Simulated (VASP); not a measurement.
Something may be wrong with this VASP 6.6.1 calculation of Ga2CoS4.

Contents of INCAR:

```
  PREC = Accurate
  ENCUT = 600
  EDIFF = 1E-7
  ISMEAR = -5
  SIGMA = 0.05
  LREAL = F
  LASPH = T
  NELM = 79
  ALGO = Normal
  ISIF = 3
  LWAVE = F
  LCHARG = F
  ISPIN = 2
  MAGMOM = 0 0 0.62 0 0 0 0
  LORBIT = 11
  LMAXMIX = 4
  LDAU = T
  LDAUTYPE = 2
  LDAUL = -1 2 -1
  LDAUU = 0 6.2 0
  LDAUJ = 0 0 0
  LDAUPRINT = 1
  GGA = MK
  LUSE_VDW = T
  AGGAC = 0.0
  PARAM1 = 0.1234
  PARAM2 = 0.711357
  ZAB_VDW = -1.8867
  IBRION = 3
  NSW = 30
  EDIFFG = -0.01
  POTIM = 2.0
```

KPOINTS

```
Automatic mesh
0
Gamma
  7 7 7
```

The input POSCAR:

```
Ga2CoS4
1.0
   -2.6459940000      2.6459940000      5.2568550000
    2.6459940000     -2.6459940000      5.2568550000
    2.6459940000      2.6459940000     -5.2568550000
Ga Co S
2 1 4
Direct
    0.2500000000      0.7500000000      0.5000000000
    0.5000000000      0.5000000000      0.0000000000
    0.0000000000      0.0000000000      0.0000000000
    0.6328080000      0.1251310000      0.0114710000
    0.3786630000      0.3671920000      0.4923230000
    0.8748690000      0.8863400000      0.5076770000
    0.1136600000      0.6213370000      0.9885290000
```

Potentials or basis: VASP PAW PBE potentials, release 64 (Ga_d, Co, S).

Launch:

```sh
$ cat potpaw_PBE.64/Ga_d/POTCAR potpaw_PBE.64/Co/POTCAR potpaw_PBE.64/S/POTCAR > POTCAR
$ mpirun -np 1 vasp_std > vasp.out
```

OUTCAR:

```text
PREC = Accurate
   ENCUT = 600
   EDIFF = 1E-7
   ISMEAR = -5
   LREAL = F
   LASPH = T
   NELM = 79
   ISIF = 3
   ISPIN = 2
   LORBIT = 11
   GGA = MK
   IBRION = 3
   NSW = 30
   EDIFFG = -0.01
   POTIM = 2.0

 ion  position               nearest neighbor table
[... 317 lines left out ...]
  -------------------------------------------------------------------------------------
  Total       -1.6039516     -1.6039516     -1.8033940     -0.0000062      0.0000000      0.0000000
  in kB      -17.4557352    -17.4557352    -19.6262575     -0.0000680      0.0000000      0.0000000
  external PRESSURE =     -18.1792427 kB  Pullay stress =       0.0000000 kB

 VOLUME and BASIS-vectors are now :
 -----------------------------------------------------------------------------
  energy-cutoff  :      600.00
  volume of cell :      147.22
      direct lattice vectors                 reciprocal lattice vectors
    -2.645994000  2.645994000  5.256855000     0.000000000  0.188964903  0.095113904
     2.645994000 -2.645994000  5.256855000     0.188964903  0.000000000  0.095113904
     2.645994000  2.645994000 -5.256855000     0.188964903  0.188964903  0.000000000

 POSITION                                       TOTAL-FORCE (eV/Angst)
 -----------------------------------------------------------------------------------
      2.64599      0.00000      2.62843         0.000000     -0.000000     -0.000000
      0.00000      0.00000      5.25685         0.000000      0.000000     -0.000000
      0.00000      0.00000      0.00000         0.000000     -0.000000     -0.000000
     -1.31296      1.37366      3.92407         0.570567     -0.694092     -0.528117
      1.27233      1.33304      1.33278         0.694092      0.570567      0.528117
      1.37366      1.31296      6.58964        -0.694092     -0.570567      0.528117
      3.95895      1.27233     -1.33278        -0.570567      0.694092     -0.528117
 -----------------------------------------------------------------------------------
    total drift:                                0.000014      0.000015      0.000013

  FREE ENERGIE OF THE ION-ELECTRON SYSTEM (eV)
  ---------------------------------------------------
  free  energy   TOTEN  =       -17.0438338215 eV

  energy  without entropy=      -17.0438338215  energy(sigma->0) =      -17.04383382
```

On the terminal:

```text
POSCAR found type information on POSCAR GaCoS
 POSCAR found :  3 types and       7 ions
[... 48 lines left out ...]

 soft stop encountered!  aborting job ...
```

What happened, and what is wrong with the input?

The run was cut off at its time limit. The input holds a flaw that was put in on purpose: ionic step far too long (POTIM = 2; IBRION = 3).

Time and hardware: the rev-vdW-DF2+U cell relaxation behind this (7 atoms in its input) was stopped at its time limit after 6 min of wall time on one MPI rank of Intel Xeon 6975P-C (Granite Rapids). The host was shared, so the time is rough.
